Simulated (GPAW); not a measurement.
# ZrH (P4_2/mmc) in GPAW: convergence with plane-wave cutoff (eV)

Aim: find how far plane-wave cutoff (eV) must go before the results for ZrH settle, at PBE. This setting moves, with any that are tied to it; all else stays.

Everything below comes from runs of GPAW 26.7.0. Logs are shortened: lines on timing, memory, paths and dates and some standing lists are left out, and cuts for length are marked. The log counts tension as positive stress, the text compression.

### Step 1. Starting point

Symmetry: P4_2/mmc, No. 131, tetragonal system. The conventional cell has a = 3.243 Å, b = 3.243 Å, c = 4.948 Å, α = 90.00°, β = 90.00°, γ = 90.00°. Zr (site symmetry mmm) has 4 H at 2.04 Å as nearest neighbours. Around H (site symmetry -4m2) lie 4 Zr at 2.04 Å.

### Step 2. With plane-wave cutoff (eV) 200

The input, run.py:

```python
from ase import Atoms
from ase.dft.bandgap import bandgap
from ase.io import write
from ase.units import GPa
from gpaw import GPAW, PW

atoms = Atoms(['Zr', 'Zr', 'H', 'H'],
              cell=[[3.2427916985, 0.0, 0.0],
                    [0.0, 3.2427916985, 0.0],
                    [0.0, 0.0, 4.948]],
              scaled_positions=[[0.5, 0.0, 0.5],
                                [0.0, 0.5, 0.0],
                                [0.0, 0.0, 0.25],
                                [0.0, 0.0, 0.75]],
              pbc=True)

calc = GPAW(mode=PW(200),
            xc='PBE',
            kpts={'size': (6, 6, 4), 'gamma': True},
            occupations={'name': 'fermi-dirac', 'width': 0.05},
            nbands=28,
            convergence={'density': 1e-05, 'energy': 1e-05},
            maxiter=100,
            txt='gpaw.txt')
atoms.calc = calc
energy = atoms.get_potential_energy()
forces = atoms.get_forces()
stress = atoms.get_stress()
calc.write('gs.gpw')
write('result.traj', atoms)
print(f'Energy: {energy:.6f} eV')
print('Forces (eV/A):')
print(forces.round(4))
print('Stress (GPa):', (stress / GPa).round(3))
print('Fermi level:', round(calc.get_fermi_level(), 4), 'eV')
print(f'Gap: {bandgap(calc)[0]:.4f} eV, direct: {bandgap(calc, direct=True)[0]:.4f} eV')
```

Potentials or basis: GPAW PAW data sets (gpaw-data 1.2.1), pw.

Command:

```console
OMP_NUM_THREADS=1 python run.py
```

Run time: 12 s. Hardware: 1 thread of Arm Neoverse V1, shared host; peak memory 0.13 GiB.

Results:

- Free energy: -22.2473 eV
- Pressure: -4.1 GPa
- Band gap on the k mesh: none (metal or under the smearing width)

### Step 3. With plane-wave cutoff (eV) 250

run.py: that of step 2 with these lines changed.

```diff
@@ -16,3 +16,3 @@
 
-calc = GPAW(mode=PW(200),
+calc = GPAW(mode=PW(250),
             xc='PBE',
```

Potentials or basis: GPAW PAW data sets (gpaw-data 1.2.1), pw.

Command:

```console
OMP_NUM_THREADS=1 python run.py
```

Wall time 12 s (1 thread of Arm Neoverse V1, shared host); peak memory 0.14 GiB.

What came out:

```
Free energy            : -22.6826 eV
Pressure               : -1.7 GPa
Band gap on the k mesh : none (metal or under the smearing width)
```

### Step 4. With plane-wave cutoff (eV) 300

run.py: that of step 3 with these lines changed.

```diff
@@ -16,3 +16,3 @@
 
-calc = GPAW(mode=PW(250),
+calc = GPAW(mode=PW(300),
             xc='PBE',
```

Command:

```console
OMP_NUM_THREADS=1 python run.py
```

Run time: 14 s. Hardware: 1 thread of Arm Neoverse V1, shared host; peak memory 0.14 GiB.

What came out:

| Quantity | Value |
| --- | --- |
| Free energy | -22.8694 eV |
| Pressure | -1.2 GPa |
| Band gap on the k mesh | none (metal or under the smearing width) |

### Step 5. With plane-wave cutoff (eV) 350

run.py: that of step 4 with these lines changed.

```diff
@@ -16,3 +16,3 @@
 
-calc = GPAW(mode=PW(300),
+calc = GPAW(mode=PW(350),
             xc='PBE',
```

Command:

```console
OMP_NUM_THREADS=1 python run.py
```

It took 18 s on 1 thread of Arm Neoverse V1, shared host; peak memory 0.15 GiB.

What came out:

- Free energy: -23.0317 eV
- Pressure: -1.5 GPa
- Band gap on the k mesh: none (metal or under the smearing width)

### Step 6. With plane-wave cutoff (eV) 400

run.py: that of step 5 with these lines changed.

```diff
@@ -16,3 +16,3 @@
 
-calc = GPAW(mode=PW(350),
+calc = GPAW(mode=PW(400),
             xc='PBE',
```

Potentials or basis: GPAW PAW data sets (gpaw-data 1.2.1), pw.

Command:

```console
OMP_NUM_THREADS=1 python run.py
```

It took 21 s on 1 thread of Arm Neoverse V1, shared host; peak memory 0.16 GiB.

What came out:

- Free energy: -23.1684 eV
- Pressure: -1.2 GPa
- Band gap on the k mesh: none (metal or under the smearing width)

### Step 7. With plane-wave cutoff (eV) 500

run.py: that of step 6 with these lines changed.

```diff
@@ -16,3 +16,3 @@
 
-calc = GPAW(mode=PW(400),
+calc = GPAW(mode=PW(500),
             xc='PBE',
```

Command:

```console
OMP_NUM_THREADS=1 python run.py
```

Run time: 36 s. Hardware: 1 thread of Arm Neoverse V1, shared host; peak memory 0.17 GiB.

Results (log left out):

```
Free energy            : -23.3084 eV
Pressure               : -0.1 GPa
Band gap on the k mesh : none (metal or under the smearing width)
```

### Step 8. With plane-wave cutoff (eV) 600

run.py: that of step 7 with these lines changed.

```diff
@@ -16,3 +16,3 @@
 
-calc = GPAW(mode=PW(500),
+calc = GPAW(mode=PW(600),
             xc='PBE',
```

Command:

```console
OMP_NUM_THREADS=1 python run.py
```

Wall time 32 s (1 thread of Arm Neoverse V1, shared host); peak memory 0.19 GiB.

Results (log left out):

```yaml
Free_energy: -23.3462 eV
Pressure: 0.4 GPa
Band_gap_on_the_k_mesh: none (metal or under the smearing width)
```

### Step 9. With plane-wave cutoff (eV) 800

run.py: that of step 8 with these lines changed.

```diff
@@ -16,3 +16,3 @@
 
-calc = GPAW(mode=PW(600),
+calc = GPAW(mode=PW(800),
             xc='PBE',
```

Potentials or basis: GPAW PAW data sets (gpaw-data 1.2.1), pw.

Command:

```console
OMP_NUM_THREADS=1 python run.py
```

It took 67 s on 1 thread of Arm Neoverse V1, shared host; peak memory 0.24 GiB.

It converged, with:

* Free energy: -23.3549 eV
* Pressure: 0.6 GPa
* Band gap on the k mesh: none (metal or under the smearing width)

### Step 10. With plane-wave cutoff (eV) 1000

run.py: that of step 9 with these lines changed.

```diff
@@ -16,3 +16,3 @@
 
-calc = GPAW(mode=PW(800),
+calc = GPAW(mode=PW(1000),
             xc='PBE',
```

Potentials or basis: GPAW PAW data sets (gpaw-data 1.2.1), pw.

Command:

```console
OMP_NUM_THREADS=1 python run.py
```

gpaw.txt:

```text
__  _  _
 | _ |_)|_||  |
 |__||  | ||/\| - 26.7.0

Input parameters:
  mode=PW(ecut=1000.0),
  convergence={'density': 1e-05, 'energy': 1e-05},
  kpts=MonkhorstPack(size=(6, 6, 4), gamma=True),
  maxiter=100,
  nbands=28,
  occupations=Occupations(name='fermi-dirac', width=0.05),
  xc=XC(name='PBE')

Diagonalizing LCAO Hamiltonian
Converting LCAO to pw mode
   .-------.
  /|       |
 * |       |
 | |       |
 H |       |
 | | Zr    |
 H .-------.
 |/r      /
 *-------*

Atoms  # Å, Bohr magnetons
|   | symbol |        x |        y |        z |    initial magnetic moments |
|---|--------|----------|----------|----------|-----------------------------|
| 0 |     Zr | 1.621396 | 0.000000 | 2.474000 | ( 0.0000,  0.0000,  0.0000) |
| 1 |     Zr | 0.000000 | 1.621396 | 0.000000 | ( 0.0000,  0.0000,  0.0000) |
| 2 |      H | 0.000000 | 0.000000 | 1.237000 | ( 0.0000,  0.0000,  0.0000) |
| 3 |      H | 0.000000 | 0.000000 | 3.711000 | ( 0.0000,  0.0000,  0.0000) |

Unit cell  # Å
| periodic |        x |        y |        z |  lengths |    angles |
|----------|----------|----------|----------|----------|-----------|
|      yes | 3.242792 | 0.000000 | 0.000000 | 3.242792 | 90.000000 |
|      yes | 0.000000 | 3.242792 | 0.000000 | 3.242792 | 90.000000 |
|      yes | 0.000000 | 0.000000 | 4.948000 | 4.948000 | 90.000000 |

Number of symmetries: 8
Symmetry operations  # r_c * U_cc + t_c -> r_c
|   | kind |            matrix            |
|---|------|------------------------------|
| 0 |  E   |  1, 0, 0,  0, 1, 0,  0, 0, 1 |
| 1 |  σ   |  1, 0, 0,  0, 1, 0,  0, 0,-1 |
| 2 |  σ   |  1, 0, 0,  0,-1, 0,  0, 0, 1 |
| 3 |  C2  |  1, 0, 0,  0,-1, 0,  0, 0,-1 |
| 4 |  σ   | -1, 0, 0,  0, 1, 0,  0, 0, 1 |
| 5 |  C2  | -1, 0, 0,  0, 1, 0,  0, 0,-1 |
| 6 |  C2  | -1, 0, 0,  0,-1, 0,  0, 0, 1 |
| 7 |  i   | -1, 0, 0,  0,-1, 0,  0, 0,-1 |

BZ-sampling:
  Number of BZ points: 144
  Number of IBZ points: 48

  Monkhorst-Pack size: [6, 6, 4]
  Monkhorst-Pack shift: [0.08333333333333333, 0.08333333333333333, 0.125]

K-points  # in reciprocal-cell coordinates
|     |                                coordinates |     weight |
|-----|--------------------------------------------|------------|
|   0 | (  0.00000000,   0.00000000,   0.00000000) | 0.00694444 |
|   1 | (  0.00000000,   0.00000000,   0.25000000) | 0.01388889 |
|   2 | (  0.00000000,   0.00000000,   0.50000000) | 0.00694444 |
|   3 | (  0.00000000,   0.16666667,   0.00000000) | 0.01388889 |
|   4 | (  0.00000000,   0.16666667,   0.25000000) | 0.02777778 |
|   5 | (  0.00000000,   0.16666667,   0.50000000) | 0.01388889 |
|   6 | (  0.00000000,   0.33333333,   0.00000000) | 0.01388889 |
|   7 | (  0.00000000,   0.33333333,   0.25000000) | 0.02777778 |
|   8 | (  0.00000000,   0.33333333,   0.50000000) | 0.01388889 |
|   9 | (  0.00000000,   0.50000000,   0.00000000) | 0.00694444 |
| ... |                                            |            |
|  47 | (  0.50000000,   0.50000000,   0.50000000) | 0.00694444 |

Plane wave coefficients: 3766
Cutoff: 1000.0 eV

Spin-components: 1 (collinear spins)
Bands:           28
Projectors:      18
Spin-degeneracy: 2
Datatype:        complex128

Parallelization:
  kpt:    1
  domain: 1
  band:   1

Density:
  Valence electrons: 26.0
  Components: 1
  Grid points: [24 24 40]
  Charge: 0.0  # |e|

Potential:
  Grid points: [24 24 40]

species:
  Zr:
    name:    Zirconium
    Z:       40.0
    valence: 12
    core:    28
    charge:  0.0  # [|e|]
    compensation charges:
      type: gauss
      rc: 0.40  # [Å]
      lmax: 2
    cutoffs:
      filter: 2.39  # [Å]
      core: 1.59  # [Å]
    projectors
    | kind |    occ | energy [eV] | rcut [Å] |
    |------|--------|-------------|----------|
    |   4s |  2.000 |     -54.478 |    1.323 |
    |   5s |  2.000 |      -4.438 |    1.323 |
    |   4p |  6.000 |     -32.467 |    1.334 |
    |   5p |  0.000 |      -1.470 |    1.334 |
    |   4d |  2.000 |      -3.600 |    1.244 |
    |    d |        |      23.611 |    1.244 |

    Using partial waves for Zr as LCAO basis

  H:
    name:    Hydrogen
    Z:       1.0
    valence: 1
    core:    0
    charge:  0.0  # [|e|]
    compensation charges:
      type: gauss
      rc: 0.15  # [Å]
      lmax: 2
    cutoffs:
      filter: 0.85  # [Å]
      core: 0.53  # [Å]
    projectors
    | kind |    occ | energy [eV] | rcut [Å] |
    |------|--------|-------------|----------|
    |   1s |  1.000 |      -6.494 |    0.476 |
    |    s |        |      20.717 |    0.476 |
    |    p |        |       0.000 |    0.476 |

    Using partial waves for H as LCAO basis

Reference energy: -195812.122795  # eV

eigensolver:
  PPCG
  Converge bands: occupied
  niter=2

density mixing:
  MSR1-Mixer
  Pratt-step length: 0.05
  Maximum mixing coefficient: 0.75
  Old densities: 10
  SVD Regularization: 0.005
  Good broyden scale: 1.0
  Trust region scale: 1.0
  Backstep threshold: 4.0
  History deletion threshold: 6.0
  Fourier metric: weight=20.0, sigma=0.015

occupation numbers:
  Fermi-Dirac:
    width: 0.0500  # eV

poisson solver:
  ecut: 8000.0  # eV

xc functional:
  name: PBE with 2 nearest neighbor stencil

convergence criteria:
- Maximum integral of absolute [dens]ity change: 1e-05 electrons / valence electron
- Maximum [total energy] change in last 3 cyles: 1e-05 eV / valence electron
- Maximum integral of absolute [eigenst]ate change: 4e-08 eV^2 / valence electron
maximum number of iterations: 100

SCF iterations
|iter     | |      energy | eigst |  dens |
|---------|-|-------------|-------|-------|
|iter:   1| |  -24.397913 | +0.19 |       |
|iter:   2| |  -24.223723 | -1.57 | -1.14 |
|iter:   3| |  -23.345160 | -1.20 | -1.17 |
|iter:   4| |  -23.344152 | -2.77 | -1.83 |
|iter:   5| |  -23.345516 | -4.03 | -2.25 |
|iter:   6| |  -23.345571 | -5.35 | -3.07 |
|iter:   7| |  -23.345574c| -6.30 | -3.70 |
|iter:   8| |  -23.345574c| -7.52c| -4.68 |
|iter:   9| |  -23.345574c| -7.97c| -5.44c|

Converged in 9 steps
Energy contributions relative to reference atoms: (reference = -195812.122795)

Energy contributions:
  Kinetic:          14.449795
  Coulomb:         -17.336460
  Zero:              0.683925
  External:          0.000000
  Xc:              -21.132952
  Entropy:          -0.019765
  Spinorbit:         0.000000
  ----------------------------
  Free energy:     -23.355456
  Extrapolated:    -23.345574

dipole moment: (-15.003642, -15.003642, -18.039371)  # |e|*Ang

Fermi level: 8.599
Eigenvalues  # (at kpt = [0.000, 0.000, 0.000])
| band index |      eig [eV] | occ [0-2] |
|------------|---------------|-----------|
|          0 |       -40.297 |     2.000 |
|        ... |               |           |
|          4 |       -18.181 |     2.000 |
|          5 |       -17.984 |     2.000 |
|          6 |       -17.954 |     2.000 |
|          7 |       -17.954 |     2.000 |
|          8 |         0.119 |     2.000 |
|          9 |         5.072 |     2.000 |
|         10 |         5.655 |     2.000 |
|         11 |         5.749 |     2.000 |
|         12 |         8.702 |     0.226 |
|         13 |         9.324 |     0.000 |
|         14 |         9.324 |     0.000 |
|         15 |        10.928 |     0.000 |
|         16 |        11.974 |     0.000 |
|         17 |        13.158 |     0.000 |
|         18 |        13.347 |     0.000 |
|         19 |        13.347 |     0.000 |
|        ... |               |           |
|         27 |        22.862 |     0.000 |

No gap
No difference between direct/indirect transitions

Forces  # eV/Ang
|        x |       y |        z |
|----------|---------|----------|
| -0.00000 | 0.00000 |  0.00000 |  # Zr   0
|  0.00000 | 0.00000 |  0.00000 |  # Zr   1
|  0.00000 | 0.00000 |  0.00000 |  # H    2
|  0.00000 | 0.00000 | -0.00000 |  # H    3

Stress tensor  # eV/Ang^3
|         x |         y |         z |
|-----------|-----------|-----------|
| -0.001653 |  0.000000 |  0.000000 |
|  0.000000 | -0.001652 |  0.000000 |
|  0.000000 |  0.000000 | -0.008166 |

# Writing to gs.gpw (mode='')
```

Run time: 72 s. Hardware: 1 thread of Arm Neoverse V1, shared host; peak memory 0.28 GiB.

Results:

* Free energy: -23.3555 eV
* Pressure: 0.6 GPa
* Band gap on the k mesh: none (metal or under the smearing width)

### Step 11. Result

| plane-wave cutoff (eV) | energy less the tightest run, at zero smearing (meV/atom) | pressure (GPa) | SCF cycles | CPU time (s) | peak memory (GiB) |
| --- | --- | --- | --- | --- | --- |
| 200 | 277.01 | -4.10 | 10 | 12 | 0.13 |
| 250 | 168.20 | -1.68 | 10 | 12 | 0.14 |
| 300 | 121.52 | -1.22 | 9 | 14 | 0.14 |
| 350 | 80.95 | -1.46 | 10 | 18 | 0.15 |
| 400 | 46.76 | -1.16 | 10 | 21 | 0.16 |
| 500 | 11.77 | -0.09 | 10 | 36 | 0.17 |
| 600 | 2.31 | 0.44 | 9 | 32 | 0.19 |
| 800 | 0.13 | 0.60 | 10 | 67 | 0.24 |
| 1000 | 0.00 | 0.61 | 9 | 72 | 0.28 |

Against the tightest run, the energy stays within 1 meV/atom from 800 on; the pressure stays within 0.1 GPa from 800 on. The tightest run that finished is the yardstick and may itself not be fully converged.
